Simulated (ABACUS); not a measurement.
Runs of ABACUS 3.10.1 on BiTeBr. The structure is trigonal, space group P3m1 (No. 156). Conventional cell: a = 4.310 Å, b = 4.310 Å, c = 6.808 Å, α = 90.00°, β = 90.00°, γ = 120.00°. Bi (site symmetry 3m) is surrounded by 3 Te at 3.03 Å and 3 Br at 3.11 Å. Te (site symmetry 3m) is surrounded by 3 Bi at 3.03 Å. Br (site symmetry 3m) has 3 Bi at 3.11 Å as nearest neighbours. The cell is a database's computed one.

```tsv
task	level	potentials or basis	k mesh	symmetry key	threshold of the eigensolver	path	points for each segment of the path	gap on the mesh (eV)	pressure (GPa)	V0 of scaled cells (Å³/atom)	B0 (GPa)	largest force (eV/Å)
equation of state	LDA	PseudoDojo NC SR 0.4.1 LDA standard, plane waves	6 × 6 × 3	1	-	-	-	-	-	34.61	46	-
single point	LDA	PseudoDojo NC SR 0.4.1 LDA standard, plane waves	6 × 6 × 3	1	-	-	-	1.36	-2.2	-	-	0.17
equation of state	PBEsol	PseudoDojo NC SR 0.4.1 PBEsol standard, plane waves	7 × 7 × 4	1	-	-	-	-	-	(a)	43	-
single point	PBEsol	PseudoDojo NC SR 0.4.1 PBEsol standard, plane waves	7 × 7 × 4	1	-	-	-	(b)	-1.0	-	-	0.11
```

Alike in all rows: no spin polarisation; cell as given; cutoff (eV) 1129; smearing fermi-dirac 0.05 eV.

Problem. Fill in the values left out.

Solution. (a) 35.61; (b) 1.22.

Caveats: the cell was scaled at fixed shape and fractional positions, which overstates the stiffness of a crystal with free parameters, most of all of layers and chains (some runs); spin-orbit coupling is left out, which moves the levels of the heavy elements (some runs); spin-orbit coupling is left out, which as a rule narrows the gap of such compounds by several tenths of an eV (some runs); an odd mesh through Γ misses points on the zone boundary, where band edges often lie (some runs); this functional lacks dispersion, which binds the layers, so the pressure and a relaxed spacing across them are unreliable (some runs).

A k mesh can miss the band edges, and the runs leave out spin-orbit coupling on Bi, Br, Te.

Not every run made on this cell is shown here.

Wall time of the runs with 3 atoms in the input: PBEsol single point, 18 s; LDA band structure, 20 s; LDA equation of state, 60 s; PBEsol equation of state, 3.9 min. They ran on 4 MPI ranks of various Intel Xeon processors. Launch command: `OMP_NUM_THREADS=1 mpirun -np 4 abacus > log`. Each time covers all that its run computed. The hosts were shared with other jobs, which can slow a run.
